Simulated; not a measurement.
# Ti3O — ⁴⁷Ti nuclear quadrupole resonance

Cell: an entry of the Crystallography Open Database (COD), taken as it stands.

Space group P-31c (No. 163); a = 5.1500, c = 9.5600 Å, γ = 120.00°.

```
site  Wyckoff  site symmetry       x       y       z
  Ti      12i              1  0.3331  0.9999  0.1180
 O13       2d            3.2  0.6667  0.3333  0.2500
 O15       2a            3.2  0.0000  0.0000  0.2500
```

One atom of each set is listed.

Computed with an electronic-structure code: DFT, PBE, plane waves and PAW (field gradients read without the response of the frozen cores, which leaves them typically 4 to 6 % off), scalar-relativistic, 420 eV cutoff, Γ-centred 7×7×3 k-points, Fermi–Dirac smearing 0.05 eV.

⁴⁷Ti: I = 5/2, Q = 302.0 mb (year-2017 value). Static lattice, zero field.

Q: At which frequencies do the ⁴⁷Ti NQR lines lie?

A: For I = 5/2 and η = 0 the lines are 3|C_Q|/20 and twice that; η pulls their ratio below 2.

```json
{"site": "Ti", "atoms": "12", "V_zz (10²¹ V/m²)": "1.29", "C_Q (MHz)": "9.45", "η": "0.62", "line frequencies (MHz)": "1.91, 2.67"}
```

Q: And for Ti-49 (I = 7/2, Q = 247.0 mb) on Ti?

A: C_Q scales with Q to 7.73 MHz, with lines at 1.01, 1.04, 1.59, 2.05 MHz.

The largest force is 0.4 eV/Å, so the atoms aren't at the calculated equilibrium and relaxing them would move these values. With no gap above 0.1 eV, as in a metal, the gradients converge slowly in k; expect changes of a tenth or more on a denser mesh. Semilocal functionals can leave a metal where correlation in the d or f shell opens a gap in the real compound, and that would change the values at and beside Ti.

The run took 28 s of wall time (28 s of CPU time) and 0.73 GiB at its peak, on 1 thread of Intel Xeon Platinum 8375C CPU @ 2.90GHz (Ice Lake) (x86_64; 16 cores open to the job, memory cap 3.0 GiB, no GPU), a shared host with a load of 0.6 a core.
